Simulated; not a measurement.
# What moves the pressure of Os?

```xyz
1
Lattice="0.0000 1.9450 1.9450 1.9450 0.0000 1.9450 1.9450 1.9450 0.0000" Properties=species:S:1:pos:R:3 pbc="T T T"
Os    0.0000    0.0000    0.0000
```

The cell comes from COD entry 1534943, which wasn't checked; take it as a given geometry.

Computed with DFT, PBE, all-electron LAPW, scalar-relativistic.

Settings: a Γ-centred 14×14×14 k mesh, Fermi–Dirac smearing of 0.03 eV, basis error target 0.25 meV/atom, no spin polarisation.

Spin–orbit coupling is off unless a change turns it on.

In this reference run the pressure is -9.4 GPa (positive in compression). Each change below is made alone, on the same k mesh, with fractional coordinates held unless an atom is moved; x, y and z are the Cartesian axes.

One change shifts the pressure by -9.4 GPa. Which?
A. volume scaled by 1.03
B. z strained by +2 % at fixed volume
C. functional lda
D. functional r2scan
E. functional pbesol
F. no relativity

A. The others give: no relativity, +31.0 GPa; functional lda, -15.9 GPa; functional r2scan, -7.2 GPa; z strained by +2 % at fixed volume, +0.1 GPa; functional pbesol, -10.5 GPa.

Time and hardware: 7 timed runs behind this took 13 to 28 s of wall time each (median 20 s), on one thread of Arm Neoverse V1 or Arm Neoverse V2 (where recorded). Some hosts were shared, so the times are rough. The program was a development build.
